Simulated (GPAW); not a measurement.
Runs of GPAW 26.7.0 on CeSb. Symmetry: Fm-3m, No. 225, cubic system. The conventional cell has a = 6.399 Å, b = 6.399 Å, c = 6.399 Å, α = 90.00°, β = 90.00°, γ = 90.00°. Ce (site symmetry m-3m) has 6 Sb at 3.20 Å as nearest neighbours. Sb (site symmetry m-3m) is surrounded by 6 Ce at 3.20 Å. 

| task | level | spin | U | eigensolver | band path | band points | spin axis theta (degrees) | spin axis phi (degrees) | pressure (GPa) | moment (μB) | V0 of scaled cells (Å³/atom) | B0 (GPa) |
| --- | --- | --- | --- | --- | --- | --- | --- | --- | --- | --- | --- | --- |
| band structure | PBE+U | collinear, ferromagnetic start | Ce f U = 7 eV | - | GXWKGLUWLK,UX | 100 | - | - | -1.9 | (a) | - | - |
| equation of state | PBE+D4 | collinear, ferromagnetic start | - | - | - | - | - | - | - | - | 31.14 | 57 |
| equation of state | BEEF-vdW | collinear, ferromagnetic start | - | - | - | - | - | - | - | - | (c) | (b) |
| band structure | r2SCAN | collinear, ferromagnetic start, SOC | - | - | GXWKGLUWLK,UX | 60 | 0 | 0 | -0.2 | 0.90 | - | - |

Alike in all rows: potentials or basis GPAW PAW data sets (gpaw-data 1.2.1), pw; cell as given; k mesh 5 × 5 × 5; cutoff (eV) 800; smearing fermi-dirac 0.05 eV.

Problem. Fill in the values left out.

Solution. (a) 0.80; (b) 47; (c) 33.60.

Caveats: one-centre terms of the f shell are cut off; the magnetic or orbital state may not be the lowest; without U or exact exchange the f levels are misplaced, which can close gaps and shift moments and volumes (some runs); the PAW data sets were made with another functional, which shifts forces and pressure a little (some runs); spin-orbit coupling was added after a scalar SCF, so levels and gaps hold it while energy, forces, pressure and moments don't (some runs).

Wall-clock times with 2 atoms in the input: PBE+U band structure, 3.9 min; PBE+D4 equation of state, 5.1 min; BEEF-vdW equation of state, 5.9 min; r2SCAN band structure, 8.2 min. They ran on one thread of Intel Xeon Platinum 8488C (Sapphire Rapids). Each time covers all that its run computed. The hosts were shared, so the times are rough.
